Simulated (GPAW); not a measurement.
Crystal: SnSeS.

```
Sn Se S
1.0
     3.76020    0.00000    0.00000
    -1.88010    3.25643    0.00000
     0.00000    0.00000    6.36403
Sn Se S
1 1 1
Direct
  0.33333 0.66667 0.00765
  0.00000 0.00000 0.75771
  0.66667 0.33333 0.23464
```

The cell comes from a database or a generator and needn't be the stable form of this composition.

| Item | Value |
| --- | --- |
| Program | GPAW 26.7.0 |
| Task | relaxation of cell and atoms |
| Functional | PBEsol |
| Dispersion | D3(BJ)+ATM |
| Potentials or basis | PAW data sets generated in the run's folder for this functional |
| Cutoff | 600 eV |
| Basis | pw |
| k mesh | 7 × 7 × 4 |
| Occupations | fermi-dirac, width 0.05 eV |
| Spin | no spin polarisation |

At the start: pressure -2.5 GPa; volume 25.98 Å³/atom.

Question: How do energy, volume and symmetry change on relaxing?

Answer: Over 12 steps the energy falls by 33.1 meV/atom and the volume is 22.59 Å³/atom (-13.0 %); space group P3m1 (No. 156, to 0.05 Å).

The path:
```tsv
step	energy change (eV)	largest force (eV/Å)	pressure (GPa)	volume (Å³)
1	0.0000	0.0368	-2.53	77.93
2	-0.0068	0.0793	-2.18	77.47
3	-0.0292	0.3743	0.25	74.45
4	-0.0325	0.3420	0.27	74.19
5	-0.0489	0.0589	-0.09	72.30
6	-0.0507	0.0442	-0.18	72.20
7	-0.0800	0.3639	-0.86	69.37
8	-0.0895	0.3743	-0.68	68.27
9	-0.0960	0.2837	-0.42	68.06
10	-0.0985	0.1636	0.00	67.80
11	-0.0991	0.0618	0.10	67.81
12	-0.0993	0.0191	0.08	67.77
```

Final structure:
```yaml
crystal:
  lattice:
    - [3.70731, 0.00000, 0.00000]
    - [-1.85365, 3.21062, 0.00000]
    - [0.00000, 0.00000, 5.69342]
  atoms:
    - { symbol: Sn, position: [0.33333, 0.66667, 0.00814] }
    - { symbol: Se, position: [0.00000, 0.00000, 0.72773] }
    - { symbol: S, position: [0.66667, 0.33333, 0.26415] }
```

Caveat: the real-space grid changes only in steps as the cell moves.

Run time: the GPAW run behind this (3 atoms in its input) needed 2.7 min of wall time on one thread of AMD EPYC 9R45 (Zen 5). The host was shared with other jobs, which can slow a run.
